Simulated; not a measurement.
All numbers below come from DFT PBE, scalar-relativistic, plane waves, PAW. Settings: cutoff 420 eV, Γ-centred meshes no coarser than 0.19 Å⁻¹ for metals and 0.3 Å⁻¹ for insulators (2π included), Gaussian smearing.

All energies are static (0 K, no zero-point motion). Only the structures computed here compete, so a lower one can exist. The k mesh leaves about 4 meV/atom of noise in metals. Spin–orbit coupling is left out. No run is spin-polarised.

(1) Which is lower for W3O, the Cu3Au (L1_2) or the A15 structure, and by how much?

Answers

(1) The A15 structure, by 66 meV/atom. It takes 14.6 Å³/atom against 14.7.

Cost: 4 of the runs behind this took 21 to 87 s of wall time each, on 1 to 2 threads of AMD EPYC 7R43 (Zen 3) or Arm Neoverse V1 (where recorded). Some hosts were shared, and the program was a development build.
